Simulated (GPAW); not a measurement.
Wanted: an ASE script for a GPAW 26.7.0 run.

- Task: relaxation of cell and atoms
- Functional: PW91
- Potentials or basis: PAW data sets generated in the run's folder for this functional
- Cutoff: 800 eV
- Basis: pw
- k mesh: 4 × 4 × 5
- Occupations: fermi-dirac, width 0.05 eV
- Spin: no spin polarisation
- Maxiter: 150
- Optimizer: LBFGS
- Fmax: 0.05 eV/Å
- Max steps: 100
- Convergence: density=1e-06 energy=1e-06 eigenstates=1e-10

The system is SnO2 (Cassiterite).

```
CELL_PARAMETERS angstrom
4.73800 0.00000 0.00000
0.00000 4.73800 0.00000
0.00000 0.00000 3.18650
ATOMIC_POSITIONS crystal
Sn 0.50000 0.50000 0.50000
Sn 0.00000 0.00000 0.00000
O 0.80710 0.19290 0.50000
O 0.69290 0.69290 0.00000
O 0.19290 0.80710 0.50000
O 0.30710 0.30710 0.00000
```

One way to write it, as run:

run.py

```python
from ase import Atoms
from ase.filters import FrechetCellFilter
from ase.io import write
from ase.optimize import LBFGS
from gpaw import GPAW, PW, setup_paths

setup_paths.insert(0, '.')

atoms = Atoms(['Sn', 'Sn', 'O', 'O', 'O', 'O'],
              cell=[[4.738, 0.0, 0.0],
                    [0.0, 4.738, 0.0],
                    [0.0, 0.0, 3.1865]],
              scaled_positions=[[0.5, 0.5, 0.5],
                                [0.0, 0.0, 0.0],
                                [0.8071, 0.1929, 0.5],
                                [0.6929, 0.6929, 0.0],
                                [0.1929, 0.8071, 0.5],
                                [0.3071, 0.3071, 0.0]],
              pbc=True)

calc = GPAW(mode=PW(800),
            xc='GGA_X_PW91+GGA_C_PW91',
            kpts={'size': (4, 4, 5), 'gamma': True},
            occupations={'name': 'fermi-dirac', 'width': 0.05},
            nbands=43,
            convergence={'density': 1e-06, 'energy': 1e-06, 'eigenstates': 1e-10},
            maxiter=150,
            txt='gpaw.txt')
atoms.calc = calc
opt = LBFGS(FrechetCellFilter(atoms), trajectory='relax.traj', logfile='-')
done = opt.run(fmax=0.05, steps=100)
calc.write('gs.gpw')
write('result.traj', atoms)
print('Converged:', done)
print('Cell:', atoms.cell.cellpar().round(4))
print('Volume:', round(atoms.get_volume(), 4))
print(atoms.get_scaled_positions().round(5))
```

Potentials or basis: PAW data sets generated in the run's folder for this functional, pw.

Command:

```sh
$ gpaw-setup -f GGA_X_PW91+GGA_C_PW91 O Sn
$ OMP_NUM_THREADS=1 python run.py
```

It gave:

```json
{
 "Relaxed volume": "12.42 Å³/atom",
 "Relaxed cell": "a = 4.800 Å, b = 4.800 Å, c = 3.234 Å, α = 90.00°, β = 90.00°, γ = 90.00°",
 "Space group after relaxing (to 0.05 Å)": "P4_2/mnm (No. 136)",
 "Energy gained by relaxing": "13.8 meV/atom",
 "Ionic steps": "7",
 "Pressure after relaxing": "0.0 GPa",
 "Largest force after relaxing": "0.005 eV/Å",
 "Band gap on the k mesh": "0.82 eV, direct"
}
```

Caveat: the k mesh is coarse; the real-space grid changes only in steps as the cell moves; spin-orbit coupling is left out, which moves the levels of the heavy elements.

Wall time 6.5 min on 1 thread of Arm Neoverse V2, with other jobs on the host, peak memory 0.33 GiB.
